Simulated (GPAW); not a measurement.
# SnTe (F-43m) in GPAW: notebook, part 2 of 3

GPAW 26.7.0.

**3. Relaxation of cell and atoms, PBEsol, target pressure 2 GPa, at which the enthalpy is minimised**

The input, run.py:

```python
from ase import Atoms
from ase.filters import FrechetCellFilter
from ase.io import write
from ase.optimize import BFGS
from ase.units import GPa
from gpaw import GPAW, PW, setup_paths

setup_paths.insert(0, '.')

atoms = Atoms(['Te', 'Sn'],
              cell=[[0.0, 3.611146, 3.611146],
                    [3.611146, 0.0, 3.611146],
                    [3.611146, 3.611146, 0.0]],
              scaled_positions=[[0.25, 0.25, 0.25],
                                [0.0, 0.0, 0.0]],
              pbc=True)

calc = GPAW(mode=PW(600),
            xc='PBEsol',
            kpts={'size': (7, 7, 7), 'gamma': True},
            occupations={'name': 'fermi-dirac', 'width': 0.05},
            nbands=19,
            convergence={'density': 1e-05, 'forces': 0.0001},
            maxiter=150,
            txt='gpaw.txt')
atoms.calc = calc
opt = BFGS(FrechetCellFilter(atoms, scalar_pressure=2 * GPa), trajectory='relax.traj', logfile='-')
done = opt.run(fmax=0.02, steps=60)
calc.write('gs.gpw')
write('result.traj', atoms)
print('Converged:', done)
print('Cell:', atoms.cell.cellpar().round(4))
print('Volume:', round(atoms.get_volume(), 4))
print(atoms.get_scaled_positions().round(5))
```

Potentials or basis: PAW data sets generated in the run's folder for this functional, pw.

Run with:

```bash
$ gpaw-setup -f PBEsol Sn Te
$ OMP_NUM_THREADS=1 python run.py
```

gpaw.txt:

```text
__  _  _
 | _ |_)|_||  |
 |__||  | ||/\| - 26.7.0

Input parameters:
  mode=PW(ecut=600.0),
  convergence={'density': 1e-05, 'forces': 0.0001},
  kpts=MonkhorstPack(size=(7, 7, 7), gamma=True),
  maxiter=150,
  nbands=19,
  occupations=Occupations(name='fermi-dirac', width=0.05),
  xc=XC(name='PBEsol')

Diagonalizing LCAO Hamiltonian
Converting LCAO to pw mode

             Te

       Sn

Atoms  # Å, Bohr magnetons
|   | symbol |        x |        y |        z |    initial magnetic moments |
|---|--------|----------|----------|----------|-----------------------------|
| 0 |     Te | 1.805573 | 1.805573 | 1.805573 | ( 0.0000,  0.0000,  0.0000) |
| 1 |     Sn | 0.000000 | 0.000000 | 0.000000 | ( 0.0000,  0.0000,  0.0000) |

Unit cell  # Å
| periodic |        x |        y |        z |  lengths |    angles |
|----------|----------|----------|----------|----------|-----------|
|      yes | 0.000000 | 3.611146 | 3.611146 | 5.106932 | 60.000000 |
|      yes | 3.611146 | 0.000000 | 3.611146 | 5.106932 | 60.000000 |
|      yes | 3.611146 | 3.611146 | 0.000000 | 5.106932 | 60.000000 |

Number of symmetries: 24
Symmetry operations  # r_c * U_cc + t_c -> r_c
|    | kind |            matrix            |
|----|------|------------------------------|
|  0 |  E   |  1, 0, 0,  0, 1, 0,  0, 0, 1 |
|  1 |  σ   |  1, 0, 0,  0, 0, 1,  0, 1, 0 |
|  2 |  σ   |  1, 0,-1,  0, 1,-1,  0, 0,-1 |
|  3 |  C3  |  1, 0,-1,  0, 0,-1,  0, 1,-1 |
|  4 |  C3  |  1,-1, 0,  0,-1, 1,  0,-1, 0 |
|  5 |  σ   |  1,-1, 0,  0,-1, 0,  0,-1, 1 |
|  6 |  σ   |  0, 1, 0,  1, 0, 0,  0, 0, 1 |
|  7 |  C3  |  0, 1, 0,  0, 0, 1,  1, 0, 0 |
|  8 |  C2  |  0, 1,-1,  1, 0,-1,  0, 0,-1 |
[... 189 lines left out ...]
|          5 |        -8.826 |     2.000 |
|          6 |        -2.491 |     2.000 |
|          7 |         0.776 |     2.000 |
[... 9 lines left out ...]
|         17 |        10.256 |     0.000 |
|         18 |        10.256 |     0.000 |

Gap: 0.284 eV
Transition (v -> c):
  (s=0, k=9, n=9, [0.43, 0.29, -0.29]) -> (s=0, k=16, n=10, [0.43, 0.43, 0.00])
Direct/indirect transitions are different
Direct gap: 0.785 eV
Transition at: (s=0, k=16, n=9, [0.43, 0.43, 0.00])

Stress tensor  # eV/Ang^3
|         x |        y |         z |
|-----------|----------|-----------|
|  0.009379 | 0.000000 | -0.000000 |
|  0.000000 | 0.009379 |  0.000000 |
| -0.000000 | 0.000000 |  0.009379 |

Forces  # eV/Ang
|       x |        y |       z |
|---------|----------|---------|
| 0.00000 | -0.00000 | 0.00000 |  # Te   0
| 0.00000 | -0.00000 | 0.00000 |  # Sn   1

Interpolating wave functions to new cell

             Te

       Sn

Atoms  # Å, Bohr magnetons
|   | symbol |        x |         y |        z |    initial magnetic moments |
|---|--------|----------|-----------|----------|-----------------------------|
| 0 |     Te | 1.792344 |  1.792344 | 1.792344 | ( 0.0000,  0.0000,  0.0000) |
| 1 |     Sn | 0.000000 | -0.000000 | 0.000000 | ( 0.0000,  0.0000,  0.0000) |

Unit cell  # Å
| periodic |         x |         y |        z |  lengths |    angles |
|----------|-----------|-----------|----------|----------|-----------|
|      yes | -0.000000 |  3.584689 | 3.584689 | 5.069516 | 60.000000 |
|      yes |  3.584689 | -0.000000 | 3.584689 | 5.069516 | 60.000000 |
|      yes |  3.584689 |  3.584689 | 0.000000 | 5.069516 | 60.000000 |

Number of symmetries: 24
Symmetry operations  # r_c * U_cc + t_c -> r_c
|    | kind |            matrix            |
|----|------|------------------------------|
|  0 |  E   |  1, 0, 0,  0, 1, 0,  0, 0, 1 |
|  1 |  σ   |  1, 0, 0,  0, 0, 1,  0, 1, 0 |
|  2 |  σ   |  1, 0,-1,  0, 1,-1,  0, 0,-1 |
|  3 |  C3  |  1, 0,-1,  0, 0,-1,  0, 1,-1 |
|  4 |  C3  |  1,-1, 0,  0,-1, 1,  0,-1, 0 |
|  5 |  σ   |  1,-1, 0,  0,-1, 0,  0,-1, 1 |
|  6 |  σ   |  0, 1, 0,  1, 0, 0,  0, 0, 1 |
|  7 |  C3  |  0, 1, 0,  0, 0, 1,  1, 0, 0 |
|  8 |  C2  |  0, 1,-1,  1, 0,-1,  0, 0,-1 |
[... 189 lines left out ...]
|          5 |        -8.759 |     2.000 |
|          6 |        -2.248 |     2.000 |
|          7 |         0.906 |     2.000 |
[... 9 lines left out ...]
|         17 |        10.438 |     0.000 |
|         18 |        10.438 |     0.000 |

Gap: 0.232 eV
Transition (v -> c):
  (s=0, k=9, n=9, [0.43, 0.29, -0.29]) -> (s=0, k=16, n=10, [0.43, 0.43, 0.00])
Direct/indirect transitions are different
Direct gap: 0.762 eV
Transition at: (s=0, k=16, n=9, [0.43, 0.43, 0.00])

Stress tensor  # eV/Ang^3
|        x |        y |        z |
|----------|----------|----------|
| 0.006360 | 0.000000 | 0.000000 |
| 0.000000 | 0.006360 | 0.000000 |
| 0.000000 | 0.000000 | 0.006360 |
[... 13 lines left out ...]
Atoms  # Å, Bohr magnetons
|   | symbol |        x |         y |        z |    initial magnetic moments |
|---|--------|----------|-----------|----------|-----------------------------|
| 0 |     Te | 1.722891 |  1.722891 | 1.722891 | ( 0.0000,  0.0000,  0.0000) |
| 1 |     Sn | 0.000000 | -0.000000 | 0.000000 | ( 0.0000,  0.0000,  0.0000) |

Unit cell  # Å
| periodic |         x |        y |         z |  lengths |    angles |
|----------|-----------|----------|-----------|----------|-----------|
|      yes | -0.000000 | 3.445783 |  3.445783 | 4.873072 | 60.000000 |
|      yes |  3.445783 | 0.000000 |  3.445783 | 4.873072 | 60.000000 |
|      yes |  3.445783 | 3.445783 | -0.000000 | 4.873072 | 60.000000 |

Number of symmetries: 24
Symmetry operations  # r_c * U_cc + t_c -> r_c
|    | kind |            matrix            |
|----|------|------------------------------|
|  0 |  E   |  1, 0, 0,  0, 1, 0,  0, 0, 1 |
|  1 |  σ   |  1, 0, 0,  0, 0, 1,  0, 1, 0 |
|  2 |  σ   |  1, 0,-1,  0, 1,-1,  0, 0,-1 |
|  3 |  C3  |  1, 0,-1,  0, 0,-1,  0, 1,-1 |
|  4 |  C3  |  1,-1, 0,  0,-1, 1,  0,-1, 0 |
|  5 |  σ   |  1,-1, 0,  0,-1, 0,  0,-1, 1 |
|  6 |  σ   |  0, 1, 0,  1, 0, 0,  0, 0, 1 |
|  7 |  C3  |  0, 1, 0,  0, 0, 1,  1, 0, 0 |
|  8 |  C2  |  0, 1,-1,  1, 0,-1,  0, 0,-1 |
[... 190 lines left out ...]
|          5 |        -8.400 |     2.000 |
|          6 |        -0.845 |     2.000 |
|          7 |         1.655 |     2.000 |
[... 9 lines left out ...]
|         17 |        11.464 |     0.000 |
|         18 |        11.464 |     0.000 |

No gap
No difference between direct/indirect transitions

Stress tensor  # eV/Ang^3
|         x |         y |         z |
|-----------|-----------|-----------|
| -0.014593 | -0.000000 | -0.000000 |
| -0.000000 | -0.014593 | -0.000000 |
| -0.000000 | -0.000000 | -0.014593 |

Forces  # eV/Ang
|        x |       y |       z |
|----------|---------|---------|
| -0.00000 | 0.00000 | 0.00000 |  # Te   0
|  0.00000 | 0.00000 | 0.00000 |  # Sn   1

Interpolating wave functions to new cell

             Te

       Sn

Atoms  # Å, Bohr magnetons
|   | symbol |        x |         y |        z |    initial magnetic moments |
|---|--------|----------|-----------|----------|-----------------------------|
| 0 |     Te | 1.729063 |  1.729063 | 1.729063 | ( 0.0000,  0.0000,  0.0000) |
| 1 |     Sn | 0.000000 | -0.000000 | 0.000000 | ( 0.0000,  0.0000,  0.0000) |

Unit cell  # Å
| periodic |        x |        y |         z |  lengths |    angles |
|----------|----------|----------|-----------|----------|-----------|
|      yes | 0.000000 | 3.458125 |  3.458125 | 4.890528 | 60.000000 |
|      yes | 3.458125 | 0.000000 |  3.458125 | 4.890528 | 60.000000 |
|      yes | 3.458125 | 3.458125 | -0.000000 | 4.890528 | 60.000000 |

Number of symmetries: 24
Symmetry operations  # r_c * U_cc + t_c -> r_c
|    | kind |            matrix            |
|----|------|------------------------------|
|  0 |  E   |  1, 0, 0,  0, 1, 0,  0, 0, 1 |
|  1 |  σ   |  1, 0, 0,  0, 0, 1,  0, 1, 0 |
|  2 |  σ   |  1, 0,-1,  0, 1,-1,  0, 0,-1 |
|  3 |  C3  |  1, 0,-1,  0, 0,-1,  0, 1,-1 |
|  4 |  C3  |  1,-1, 0,  0,-1, 1,  0,-1, 0 |
|  5 |  σ   |  1,-1, 0,  0,-1, 0,  0,-1, 1 |
|  6 |  σ   |  0, 1, 0,  1, 0, 0,  0, 0, 1 |
|  7 |  C3  |  0, 1, 0,  0, 0, 1,  1, 0, 0 |
|  8 |  C2  |  0, 1,-1,  1, 0,-1,  0, 0,-1 |
[... 188 lines left out ...]
|          5 |        -8.433 |     2.000 |
|          6 |        -0.979 |     2.000 |
|          7 |         1.583 |     2.000 |
[... 9 lines left out ...]
|         17 |        11.367 |     0.000 |
|         18 |        11.367 |     0.000 |

No gap
No difference between direct/indirect transitions

Stress tensor  # eV/Ang^3
|         x |         y |         z |
|-----------|-----------|-----------|
| -0.012287 | -0.000000 | -0.000000 |
| -0.000000 | -0.012287 | -0.000000 |
| -0.000000 | -0.000000 | -0.012287 |

Forces  # eV/Ang
|        x |        y |        z |
|----------|----------|----------|
|  0.00000 | -0.00000 | -0.00000 |  # Te   0
| -0.00000 |  0.00000 |  0.00000 |  # Sn   1

# Writing to gs.gpw (mode='')
```

It took 74 s on 1 thread of Arm Neoverse V2, shared host; peak memory 0.21 GiB.

What came out:

| Property | Result |
| --- | --- |
| Free energy | -7.8517 eV |
| Relaxed volume | 41.35 Å³/atom |
| Relaxed cell | a = 4.891 Å, b = 4.891 Å, c = 4.891 Å, α = 60.00°, β = 60.00°, γ = 60.00° |
| Space group after relaxing (to 0.05 Å) | F-43m (No. 216) |
| Energy change on relaxing (the enthalpy is what falls) | +3.6 meV/atom |
| Ionic steps | 4 |
| Pressure after relaxing | 2.0 GPa |
| Band gap on the k mesh | none (metal or under the smearing width) |

The path:
```tsv
step	energy change (eV)	largest force (eV/Å)	pressure (GPa)	volume (Å³)
1	0.0000	0.0000	-1.50	94.18
2	-0.0158	0.0000	-1.02	92.13
3	0.0192	0.0000	2.34	81.83
4	0.0072	0.0000	1.97	82.71
```

Final structure:
```
Te Sn
1.0
     0.00000    3.45813    3.45813
     3.45813    0.00000    3.45813
     3.45813    3.45813    0.00000
Te Sn
1 1
Direct
  0.25000 0.25000 0.25000
  0.00000 0.00000 0.00000
```

Caveat: the real-space grid changes only in steps as the cell moves. The run has no spin-orbit coupling, so splittings on Te are missing.

(Part 2 of 3 ends here.)
